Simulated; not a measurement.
**Cd2SeS: the effect of functional**

Cd2SeS:

```
CELL_PARAMETERS angstrom
4.35421 0.00000 0.00000
-2.17710 3.77085 0.00000
0.00000 0.00000 7.10009
ATOMIC_POSITIONS crystal
Cd 0.33333 0.66667 0.00964
Cd 0.00000 0.00000 0.49023
Se 0.33333 0.66667 0.62575
S 0.00000 0.00000 0.12238
```

The cell comes from a database or a generator and needn't be the stable form of this composition.

The cell isn't the ideal one: volume scaled by 1.04.

Alike in all runs:

| Quantity | Value |
| --- | --- |
| Program | unnamed code |
| Task | single point |
| Potentials or basis | all-electron LAPW, scalar-relativistic |
| Cutoff | 238 eV (chosen from the basis error) |
| Basis error allowed | 0.002 eV/atom |
| k mesh | 7 × 7 × 4 |
| Occupations | fermi-dirac, width 0.05 eV |
| Spin | no spin polarisation |

```csv
functional,gap on the mesh (eV),pressure (GPa),largest force (eV/Å)
LDA,0.33,-6.2,0.05
PBEsol,?,?,?
r2SCAN,1.06,-3.4,0.02
```

Question: What does the run with functional PBEsol give?

Answer: gap on the mesh 0.48 eV; pressure -4.4 GPa; largest force 0.03 eV/Å.

Runs at the PBE level aren't shown here.

Wall-clock times with 4 atoms in the input: PBEsol single point, 48 s; LDA single point, 49 s; r2SCAN single point, 57 s. They ran on 2 threads of Intel Xeon at 2.5 GHz (Skylake/Cascade Lake). The times give a sense of scale, and aren't a controlled comparison. The hosts were shared with other jobs. The program was a development build.
